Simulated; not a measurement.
# Zn (Fm-3m): a series of runs

One crystal, Zn, is run at these levels: PBEsol; tasks: relaxation of cell and atoms.

Everything below comes from runs of the program. Logs are shortened: lines on timing, memory, paths and dates and some standing lists are left out, and cuts for length are marked.

## (1) The crystal as given

The structure is cubic, space group Fm-3m (No. 225). The conventional cell has a = 3.930 Å, b = 3.930 Å, c = 3.930 Å, α = 90.00°, β = 90.00°, γ = 90.00°. Zn (site symmetry m-3m) is surrounded by 12 Zn at 2.78 Å.

This isn't the form of Zn at room conditions, which is hcp.

## (2) Relaxation of cell and atoms, PBEsol, target pressure 10 GPa, at which the enthalpy is minimised

input.yaml reads:

```yaml
crystal:
  lattice:
    - [0.0, 1.964776, 1.964776]
    - [1.964776, 0.0, 1.964776]
    - [1.964776, 1.964776, 0.0]
  atoms:
    - { symbol: Zn, position: [0.0, 0.0, 0.0] }
hamiltonian:
  xc: pbesol
  pseudopotentials: { kind: paw }
kpoints:
  mp_grid: { grid: [12, 12, 12] }
scf:
  occupations: { method: fermi_dirac, width: 0.05 }
output:
  forces: true
  stress: true
  eigenvalues: true
  write_density: true
  write_potential: true
  elf: true
  volumetric_format: npy
relax:
  f_tol: 0.01
  max_steps: 40
  cell: { stress_tol: 0.05, p_target: 10.0 }
```

Potentials or basis: built-in PAW.

Started as:

```console
$ dft run input.yaml --threads 2 --pin off --max-ram 5632MiB --backend cpu --events-out ev --progress --plain --runs-dir out
```

What it wrote:

```text
Warning: RAYON_NUM_THREADS=2 ignored (pool sized by the plan → 2); use --threads N
Engine: dft, x86_64-unknown-linux-gnu
Pseudopotentials: kind: paw
Pseudopotential: Zn, paw, valence charge 12, recommended cutoff 420 eV (normal), Zn.paw
Functional definition: PBEsol
  exchange = pbesol_x
  correlation = pbesol_c
Crystal: 1 atoms, lattice volume = 15.169 Å³
Basis set: ecut = 420 eV, 307 PW (Γ), exchange–correlation on 40×40×40 points (8 copies of the dense FFT grid, shifted against one another)
Bands: 10, of which v1, the nominal top of the filled ones, is band 6 counted from 1 (5 counted from 0)
Symmetry: 48 space group operations
Space group: Fm-3m (ITA 225), of the structure as read, at distance tolerance 2.5e-5 Å
k-points: 72 of 1728
Non-local potential: Zn, projectors of the file, l = 0: 2, l = 1: 2, l = 2: 3, l = 3: 1
PAW form: soft (Blöchl's): semilocal exchange-correlation on the pseudo side does not see the compensation charge
PAW frozen core: Zn, regenerated for the run's functional, and the local potential with it (the file was generated under x = pbe(κ = 0.804, μ = 0.2195149727645171), c = pbe(β = 0.06672455060314922))
PAW one-centre angular grid: Zn, 590 points (default); XC on 64 Gauss nodes
Initial density: superposition of atomic densities (neutral atoms: chi_scale 0, normalization atom), corrected by the library's trained network
Initial wavefunctions: pseudopotential atomic-orbital guess
Functional: x = pbesol(κ = 0.804, μ = 0.12345679012345678), c = pbesol(β = 0.046)
SCF iter   1: F=—  HF=-3280.854729 eV  |F-HF|=—  |Δ(HF+E_count)|=         —  Δρ=3.76e-3  dr2=1.00e-3  ethr=1.77e-3  ⟨swp⟩=4.9  Hψ=4645  notcnv=0
preconditioner: auto → none  [insulator: Δε(μ)=0.145 eV  Ē_g=16.956 eV  σ=0.050 eV  W_gap=0.56  n_scr=0 (ndim 8)  ℏωp=33.0 eV  f_vac=0.000  D(μ)=0.39/eV (n_scr^D=0)  ε∞_Penn≈4.8]
SCF iter   2: F=—  HF=-3280.854181 eV  |F-HF|=—  |Δ(HF+E_count)|=   5.48e-4  Δρ=8.27e-4  dr2=7.06e-5  ethr=8.33e-6  ⟨swp⟩=2.0  Hψ=1972  notcnv=0
SCF iter   3: F=—  HF=-3280.854113 eV  |F-HF|=—  |Δ(HF+E_count)|=   6.80e-5  Δρ=6.81e-4  dr2=2.69e-5  ethr=5.88e-7  ⟨swp⟩=2.0  Hψ=1151  notcnv=0
SCF iter   4: F=—  HF=-3280.854122 eV  |F-HF|=—  |Δ(HF+E_count)|=   8.79e-6  Δρ=3.37e-4  dr2=1.01e-5  ethr=2.24e-7  ⟨swp⟩=2.0  Hψ=1137  notcnv=0
SCF iter   5: F=—  HF=-3280.854120 eV  |F-HF|=—  |Δ(HF+E_count)|=   2.57e-6  Δρ=2.10e-4  dr2=3.84e-6  ethr=8.45e-8  ⟨swp⟩=1.1  Hψ=736  notcnv=0
SCF iter   6: F=—  HF=-3280.854118 eV  |F-HF|=—  |Δ(HF+E_count)|=   1.40e-6  Δρ=4.26e-5  dr2=1.58e-7  ethr=3.20e-8  ⟨swp⟩=2.4  Hψ=1142  notcnv=0
SCF iter   7: F=-3280.854118 eV  HF=-3280.854118 eV  |F-HF|=2.05e-9  |Δ(HF+E_count)|=   5.37e-8  Δρ=4.94e-6  dr2=2.06e-9  ethr=8.33e-10  ⟨swp⟩=8.0  Hψ=4346  notcnv=0
SCF 1 converged in 7 iterations: F = -3280.854118 eV  dr2 = 2.06e-9
relax step   1: F+E_penalty+E_count = -3280.85411821 eV  Δ(F+E_penalty+E_count) = +0.000e0 eV  max|allowed force component| = 0.000e0 eV/Å  Δτ_max = 0.0000 Å  P = -5.192 GPa  Ω = 15.169 Å³  (7 SCF iters, dr2 threshold 1.00e-7 eV, accepted)
Crystal: 1 atoms, lattice volume = 13.057 Å³
Basis set: ecut = 420 eV, 259 PW (Γ), exchange–correlation on 40×40×40 points (8 copies of the dense FFT grid, shifted against one another)
Initial density: handed on by an earlier stage of this run
Initial wavefunctions: those handed on with the density
iter 1 solved again at ethr=2.55e-4 eV; its pass at ethr=3.10e-3 eV (dr2=3.06e-2 eV) is discarded
SCF iter   1: F=—  HF=-3280.859767 eV  |F-HF|=—  |Δ(HF+E_count)|=         —  Δρ=1.90e-2  dr2=3.10e-2  ethr=2.55e-4  ⟨swp⟩=1.0  Hψ=7038  notcnv=0
preconditioner: auto → none  [insulator: Δε(μ)=0.179 eV  Ē_g=18.276 eV  σ=0.050 eV  W_gap=0.54  n_scr=0 (ndim 8)  ℏωp=35.6 eV  f_vac=0.000  D(μ)=0.19/eV (n_scr^D=0)  ε∞_Penn≈4.8]
SCF iter   2: F=—  HF=-3280.852967 eV  |F-HF|=—  |Δ(HF+E_count)|=   6.80e-3  Δρ=7.66e-3  dr2=3.12e-3  ethr=2.55e-4  ⟨swp⟩=2.6  Hψ=1508  notcnv=0
SCF iter   3: F=—  HF=-3280.849638 eV  |F-HF|=—  |Δ(HF+E_count)|=   3.33e-3  Δρ=2.22e-3  dr2=5.53e-4  ethr=2.60e-5  ⟨swp⟩=2.0  Hψ=1952  notcnv=0
SCF iter   4: F=—  HF=-3280.849389 eV  |F-HF|=—  |Δ(HF+E_count)|=   2.48e-4  Δρ=2.76e-4  dr2=6.40e-6  ethr=4.61e-6  ⟨swp⟩=2.0  Hψ=1113  notcnv=0
SCF iter   5: F=—  HF=-3280.849393 eV  |F-HF|=—  |Δ(HF+E_count)|=   3.49e-6  Δρ=5.24e-5  dr2=1.10e-7  ethr=5.33e-8  ⟨swp⟩=2.0  Hψ=1097  notcnv=0
SCF iter   6: F=-3280.849393 eV  HF=-3280.849393 eV  |F-HF|=1.09e-9  |Δ(HF+E_count)|=   4.37e-8  Δρ=3.42e-6  dr2=4.75e-10  ethr=8.33e-10  ⟨swp⟩=8.3  Hψ=4911  notcnv=0
SCF 2 converged in 6 iterations: F = -3280.849393 eV  dr2 = 4.75e-10
relax step   2: F+E_penalty+E_count = -3280.84939292 eV  Δ(F+E_penalty+E_count) = +4.725e-3 eV  max|allowed force component| = 0.000e0 eV/Å  Δτ_max = 0.0000 Å  P = +8.285 GPa  Ω = 13.057 Å³  energy of the carried Pulay correction = +1.527e-3 eV  (6 SCF iters, dr2 threshold 1.00e-7 eV, accepted)
Crystal: 1 atoms, lattice volume = 12.830 Å³
[... 29 lines left out ...]
relax step   5: F+E_penalty+E_count = -3280.83919542 eV  Δ(F+E_penalty+E_count) = +1.074e-3 eV  max|allowed force component| = 0.000e0 eV/Å  Δτ_max = 0.0000 Å  P = +9.908 GPa  Ω = 12.895 Å³  stress off target by 9.23e-2 GPa  SCF on the basis re-selected at this cell (its energy is not comparable with the rows above)  (6 SCF iters)
basis re-selected at this cell: Δ(F+E_penalty+E_count) = +1.074e-3 eV, ΔP = -0.076 GPa vs the last step (what re-selecting the basis moved, of the pressure what is left beyond the Pulay correction that the steps carried, after the strain that the cell walked since its last selection, with what the two solves' SCF thresholds leave and, on support functions, any second-order correction that the steps lacked; it is no measure of the basis error at this ecutwfc). The dense FFT grid was sized anew with the basis: this SCF ran on 18×18×18 points, the steps before it on 20×20×20, so part of this shift can come from that change (see relax.cell in the input reference). This SCF's stress stands 9.23e-2 GPa from its target on what of the cell is left free (relax.cell.stress_tol is 5.00e-2 GPa) and its largest allowed force component is 0.00e0 eV/Å (relax.f_tol is 1.00e-2 eV/Å): not within both, so this SCF does not close the relaxation
Crystal: 1 atoms, lattice volume = 12.886 Å³
iter 1 solved again at ethr=5.23e-9 eV; its pass at ethr=3.10e-3 eV (dr2=6.28e-7 eV) is discarded
SCF iter   1: F=—  HF=-3280.838680 eV  |F-HF|=—  |Δ(HF+E_count)|=         —  Δρ=9.49e-5  dr2=7.57e-7  ethr=5.23e-9  ⟨swp⟩=2.2  Hψ=6286  notcnv=0
preconditioner: auto → none  [insulator: Δε(μ)=0.174 eV  Ē_g=18.624 eV  σ=0.050 eV  W_gap=0.53  n_scr=0 (ndim 8)  ℏωp=35.8 eV  f_vac=0.000  D(μ)=0.19/eV (n_scr^D=0)  ε∞_Penn≈4.7]
SCF iter   2: F=—  HF=-3280.838677 eV  |F-HF|=—  |Δ(HF+E_count)|=   3.06e-6  Δρ=3.64e-5  dr2=6.90e-8  ethr=5.23e-9  ⟨swp⟩=2.0  Hψ=1132  notcnv=0
SCF iter   3: F=-3280.838677 eV  HF=-3280.838677 eV  |F-HF|=1.02e-8  |Δ(HF+E_count)|=   7.68e-8  Δρ=1.13e-5  dr2=1.38e-8  ethr=1.77e-10  ⟨swp⟩=8.5  Hψ=4958  notcnv=0
SCF 6 converged in 3 iterations: F = -3280.838677 eV  dr2 = 1.38e-8
relax step   6: F+E_penalty+E_count = -3280.83867661 eV  Δ(F+E_penalty+E_count) = +5.188e-4 eV  max|allowed force component| = 0.000e0 eV/Å  Δτ_max = 0.0000 Å  P = +9.999 GPa  Ω = 12.886 Å³  energy of the carried Pulay correction = +4.892e-6 eV  (3 SCF iters, dr2 threshold 2.13e-8 eV, accepted)
iter 1 solved again at ethr=6.75e-10 eV; its pass at ethr=3.10e-3 eV (dr2=8.11e-8 eV) is discarded
SCF iter   1: F=—  HF=-3280.838669 eV  |F-HF|=—  |Δ(HF+E_count)|=         —  Δρ=1.26e-5  dr2=1.64e-8  ethr=6.75e-10  ⟨swp⟩=4.1  Hψ=7353  notcnv=0
preconditioner: auto → none  [insulator: Δε(μ)=0.174 eV  Ē_g=18.625 eV  σ=0.050 eV  W_gap=0.53  n_scr=0 (ndim 8)  ℏωp=35.8 eV  f_vac=0.000  D(μ)=0.19/eV (n_scr^D=0)  ε∞_Penn≈4.7]
SCF iter   2: F=—  HF=-3280.838666 eV  |F-HF|=—  |Δ(HF+E_count)|=   2.90e-6  Δρ=3.19e-6  dr2=1.16e-9  ethr=1.37e-10  ⟨swp⟩=2.0  Hψ=1108  notcnv=0
SCF iter   3: F=—  HF=-3280.838666 eV  |F-HF|=—  |Δ(HF+E_count)|=   1.51e-9  Δρ=2.13e-6  dr2=3.67e-10  ethr=9.68e-12  ⟨swp⟩=2.0  Hψ=1125  notcnv=0
SCF iter   4: F=—  HF=-3280.838666 eV  |F-HF|=—  |Δ(HF+E_count)|=  1.97e-10  Δρ=5.14e-7  dr2=8.51e-12  ethr=1.00e-12  ⟨swp⟩=4.3  Hψ=3455  notcnv=0
SCF iter   5: F=-3280.838666 eV  HF=-3280.838666 eV  |F-HF|=4.55e-13  |Δ(HF+E_count)|=  3.59e-11  Δρ=1.04e-7  dr2=5.91e-13  ethr=1.00e-12  ⟨swp⟩=5.1  Hψ=2677  notcnv=0
SCF 7 converged in 5 iterations: F = -3280.838666 eV  dr2 = 5.91e-13
relax step   7: F+E_penalty+E_count = -3280.83866617 eV  Δ(F+E_penalty+E_count) = +1.044e-5 eV  max|allowed force component| = 0.000e0 eV/Å  Δτ_max = 0.0000 Å  P = +10.000 GPa  Ω = 12.886 Å³  stress off target by 3.55e-4 GPa  SCF on the basis re-selected at this cell (its energy is not comparable with the rows above)  (5 SCF iters)
basis re-selected at this cell: Δ(F+E_penalty+E_count) = +1.044e-5 eV, ΔP = +0.002 GPa vs the last step (what re-selecting the basis moved, of the pressure what is left beyond the Pulay correction that the steps carried, after the strain that the cell walked since its last selection, with what the two solves' SCF thresholds leave and, on support functions, any second-order correction that the steps lacked; it is no measure of the basis error at this ecutwfc). This SCF's stress stands 3.55e-4 GPa from its target on what of the cell is left free (relax.cell.stress_tol is 5.00e-2 GPa) and its largest allowed force component is 0.00e0 eV/Å (relax.f_tol is 1.00e-2 eV/Å): within both
SCF converged after 5 iterations
Free energy (F): -3280.838666 eV
Harris-Foulkes:  -3280.838666 eV  (|F-HF|=4.55e-13)
Internal energy: -3280.837078 eV  (E = F + TS)
E sigma→0 (E₀):  -3280.837872 eV
Entropy (-TS):   -0.001588 eV (-1.588 meV/atom)
Fermi energy:    13.549659 eV
--- Per-component energies (eV) ---
  E_band       = 74.019425
  E_kinetic    = 132.928788
  E_local      = -1421.906653  (includes V_loc(G=0)·N_el)
  E_nonlocal   = 610.785783
  E_hartree    = 597.919183
  E_xc         = -137.604619
  E_vxc        = -54.984264  (∫ρ·V_xc dr)
  E_paw        = -1786.494933  (= ΣΔE_a)
  E_vpaw       = -388.642218  (= ΣTr[D̂ρ^β])
  E_aug_tail   = -0.000341  (compensation charges beyond the density's cutoff)
  E_ewald      = -1277.261642
  E_core_change = 0.797355  (= ΣΔE_core)
  E_smearing   = -0.001588  (= −TS)
  E_closure    = 0.000000  (closes the sum)
  Σ components = -3280.838666   (vs F -3280.838666, Δ=0.00e0)
--- Forces (eV/Å), atoms counted from 1 ---
  atom   1  Zn    -0.00000000    -0.00000000     0.00000000
  max |Σ_I F_I| component: 1.15e-31 eV/Å
--- Stress (GPa, compression-positive) ---
       10.000355       0.000000       0.000000
        0.000000      10.000355      -0.000000
        0.000000       0.000000      10.000355
  P = ⅓ Tr σ = 10.0004 GPa (100.004 kbar)
--- Band table (eV; the first three rows and the last of 72) ---
  k-point 0: bands = ["1.7575", "5.4582", "5.4582", "5.4582", "5.9805", "5.9805", "33.1444", "33.9774", "33.9774", "33.9774"]
  k-point 1: bands = ["1.9918", "5.4330", "5.4893", "5.4893", "5.9713", "5.9713", "30.2080", "33.2238", "33.2238", "33.3342"]
  k-point 2: bands = ["2.6682", "5.3933", "5.5512", "5.5512", "5.9711", "5.9711", "25.8235", "32.1903", "32.1903", "33.1108"]
  k-point 71: bands = ["4.9372", "5.2809", "5.2809", "5.9990", "6.4557", "15.8726", "15.8726", "17.5921", "17.8348", "37.4184"]
--- Relaxed structure (5 steps of the walk, 5 accepted, 2 SCFs on fresh bases) ---
  F+E_penalty+E_count = -3280.83866617 eV   max|allowed force component| = 0.000e0 eV/Å   (the final SCF, on the basis selected at the relaxed cell)
  cell:  # Å, volume = 12.8864 Å³
    - [1.0007628557438943e-33, 1.8608043216024335, 1.8608043216024335]
    - [1.8608043216024335, 8.996522004781801e-35, 1.8608043216024335]
    - [1.8608043216024335, 1.8608043216024335, -7.451981598109801e-34]
  atoms:
    - { symbol: Zn, position: [0.0, 0.0, 0.0] }
```

Run time: 3.4 s. Hardware: 2 threads of AMD EPYC 7R43 (Zen 3), shared host; peak memory 0.34 GiB.

Results:

- Free energy: -3280.8387 eV
- Relaxed volume: 12.89 Å³/atom
- Relaxed cell: a = 2.632 Å, b = 2.632 Å, c = 2.632 Å, α = 60.00°, β = 60.00°, γ = 60.00°
- Space group after relaxing (to 0.05 Å): Fm-3m (No. 225)
- Energy change on relaxing (the enthalpy is what falls): +15.5 meV/atom
- Ionic steps: 7
- Pressure after relaxing: 10.0 GPa
- Band gap on the k mesh: none (metal or under the smearing width)

Step by step:
```tsv
step	energy change (eV)	largest force (eV/Å)	volume (Å³)
1	0.0000	0.0000	15.17
2	0.0047	0.0000	13.06
3	0.0180	0.0000	12.83
4	0.0138	0.0000	12.89
5	0.0149	0.0000	12.89
6	0.0154	0.0000	12.89
7	0.0155	0.0000	12.89
```

Final structure:
```yaml
crystal:
  lattice:
    - [0.00000, 1.86080, 1.86080]
    - [1.86080, 0.00000, 1.86080]
    - [1.86080, 1.86080, 0.00000]
  atoms:
    - { symbol: Zn, position: [0.00000, 0.00000, 0.00000] }
```

Caveat: the volume moved by over 15 %; the plane-wave basis is chosen anew once the cell has moved, so the energies of steps on either side of that aren't comparable; the PAW data sets come from PBE, with cores solved anew for the run's functional, which leaves a small shift of forces and pressure.

(Continued in part 2 of 2.)
